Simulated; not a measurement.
# BiTe$_{3}$: computed properties

The calculation used DFT PBE, scalar-relativistic, plane waves, PAW.

Settings: cutoff 420 eV, Γ-centred mesh 12×12×12 on the computed 4-atom cell, Gaussian smearing of 0.10 eV; no spin polarisation.

The structure is relaxed at this level of theory with its symmetry kept. Whether it is the stable form of this composition wasn't checked.

Symmetry: R3m, No. 160, trigonal system. Conventional cell: a = 4.314 Å, b = 4.314 Å, c = 24.890 Å, α = 90.00°, β = 90.00°, γ = 120.00°. Bi (site symmetry 3m) has 6 Te at 3.17 to 3.22 Å as nearest neighbours. Around Te (site symmetry 3m) lie 6 Te at 3.27 to 3.31 Å. Te (site symmetry 3m) is surrounded by 3 Bi at 3.22 Å and 3 Te at 3.31 Å. Around Te (site symmetry 3m) lie 3 Bi at 3.17 Å and 3 Te at 3.27 Å.

| Property | Result |
| --- | --- |
| Volume per atom | 33.43 Å³ |
| Formation energy from the elements' standard states (uncorrected) | +0.051 eV/atom |
| Kohn–Sham band gap | none (metal) |
| Density of states at the Fermi level | 2.85 states/eV per cell |
| Löwdin character within 0.5 eV of the Fermi level | Te 5p 79 %, Bi 6p 14 % |
| Bader charges (e) | Bi (1 in the cell) 0.46, Te (1 in the cell) -0.02, Te (1 in the cell) -0.22, Te (1 in the cell) -0.22 |

Spin-orbit coupling is left out, which matters for the bands of heavy elements.

Timing: 3 timed runs behind this (inputs of 2 to 4 atoms) needed 10 s to 7 min of wall time each, on one thread of Arm Neoverse V2 (where recorded). Of these: PBE single point, 7 min. Launch command of the longest: `dft run input.yaml --threads 1 --pin off --max-ram 2560MiB --backend cpu --events-out ev --progress --plain --runs-dir out`. Some hosts were shared with other jobs. The program was a development build.
